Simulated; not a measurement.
**SrAl$_{2}$H$_{2}$ in the program, single run**

Run with:

```bash
dft run input.yaml --threads 1 --pin off --max-ram 2560MiB --backend cpu --events-out ev --progress --plain --runs-dir out
```

input.yaml:

```yaml
crystal:
  lattice:
    - [2.275734, 3.941682, 0.0]
    - [-2.275734, 3.941682, 0.0]
    - [0.0, 0.0, 4.748702]
  atoms:
    - { symbol: H, position: [0.3333, 0.3334, 0.0976] }
    - { symbol: H, position: [0.6667, 0.6666, 0.9024] }
    - { symbol: Al, position: [0.3333, 0.3334, 0.4589] }
    - { symbol: Al, position: [0.6667, 0.6666, 0.5411] }
    - { symbol: Sr, position: [0.0, 0.0, 0.0] }
  symmetry: { tolerance: 0.0003 }
kpoints:
  mp_grid: { grid: [5, 5, 4], shift: [0.5, 0.5, 0.5] }
magnetization:
  spin_polarized: false
scf:
  occupations: { method: fermi_dirac }
hamiltonian:
  pseudopotentials: { kind: paw }
  xc: pbe
basis:
  ecutwfc: 420
  xc_grid: 1
output:
  forces: true
  stress: true
  eigenvalues: true
```

Origin of the cell: a database entry, scaled a little.

The smearing width isn't typed, so it takes its default of 0.1 eV.

Output (shortened):

```
Warning: the atoms were moved onto the symmetric positions of the space group found under crystal.symmetry.tolerance 3.0e-4 (fractional; no operation is sought that the atoms, as they stand i […]
Warning: crystal.symmetry: narrowed to the stabiliser of the k-point mesh — unitary ops 12 → 4; excluded 8 operations that carry a point of the 5×5×4 mesh (shift [0.5, 0.5, 0.5]) off the mesh […]
Pseudopotentials: kind: paw
Pseudopotential: H, paw, valence charge 1, recommended cutoff 420 eV (normal), H.paw
Pseudopotential: Al, paw, valence charge 3, recommended cutoff 420 eV (normal), Al.paw
Pseudopotential: Sr, paw, valence charge 10, recommended cutoff 420 eV (normal), Sr.paw
Functional definition: PBE
  exchange = pbe_x(kappa = kappa, mu = beta*pi^2/3)
  correlation = pbe_c(beta = beta)
Crystal: 5 atoms, lattice volume = 85.194 Å³
Basis set: ecut = 420 eV, 1665 PW (Γ)
Bands: 14, of which v1, the nominal top of the filled ones, is band 9 counted from 1 (8 counted from 0)
[… 8 lines left out …]
Initial density: superposition of atomic densities (neutral atoms: chi_scale 0, normalization atom), corrected by the library's trained network
Functional: x = pbe(κ = 0.804, μ = 0.219515), c = pbe(β = 0.066725)
SCF iter   1: F=—  HF=-4652.487122 eV  Δρ=1.71e-3  dr2=5.02e-3
SCF iter   2: F=—  HF=-4652.487564 eV  Δρ=1.18e-3  dr2=2.48e-3
SCF iter   3: F=—  HF=-4652.487189 eV  Δρ=3.03e-4  dr2=2.05e-4
SCF iter   4: F=—  HF=-4652.487151 eV  Δρ=1.74e-4  dr2=4.40e-5
SCF iter   5: F=—  HF=-4652.487142 eV  Δρ=2.23e-5  dr2=5.05e-7
SCF iter   6: F=-4652.487142 eV  HF=-4652.487142 eV  Δρ=6.00e-6  dr2=2.05e-8
SCF 1 converged in 6 iterations: F = -4652.487142 eV  dr2 = 2.05e-8
SCF converged after 6 iterations
Free energy (F): -4652.487142 eV
Harris-Foulkes:  -4652.487142 eV  (|F-HF|=3.81e-9)
Internal energy: -4652.477952 eV  (E = F + TS)
E sigma→0 (E₀):  -4652.482547 eV
Entropy (-TS):   -0.009190 eV (-1.838 meV/atom)
Fermi energy:    6.274951 eV
--- Per-component energies (eV) ---
  E_band       = -105.400383
  E_kinetic    = 315.086242
  E_local      = -736.220365  (includes V_loc(G=0)·N_el)
  E_nonlocal   = 225.704918
  E_hartree    = 190.502766
  E_xc         = -269.473783
  E_vxc        = -241.488778  (∫ρ·V_xc dr)
  E_paw        = -3630.706021  (= ΣΔE_a)
  E_vpaw       = -49.484405  (= ΣTr[D̂ρ^β])
  E_aug_tail   = -0.002354  (compensation charges beyond the density's cutoff)
  E_ewald      = -747.369354
  E_smearing   = -0.009190  (= −TS)
  Σ components = -4652.487142   (vs F -4652.487142, Δ=0.00e0)
--- Forces (eV/Å), atoms counted from 1 ---
  atom   1  H     -0.000000     0.002109    -0.004603
  atom   2  H      0.000000    -0.002109     0.004603
  atom   3  Al     0.000000     0.011777     0.089559
  atom   4  Al    -0.000000    -0.011777    -0.089559
  atom   5  Sr    -0.000000    -0.000000     0.000000
  max |Σ_I F_I| component: 1.73e-18 eV/Å
--- Stress (GPa, compression-positive) ---
       -0.432014      -0.000000      -0.000000
       -0.000000      -0.718895      -0.036400
       -0.000000      -0.036398      -0.486706
  P = ⅓ Tr σ = -0.5459 GPa (-5.459 kbar)
```

Caveats: the k mesh is coarse if the cell is a metal; the k mesh keeps only part of the crystal's symmetry.

The run took 1.9 s on 1 thread of Arm Neoverse V2, on a shared host, peak memory 0.31 GiB, from the program's own first density.
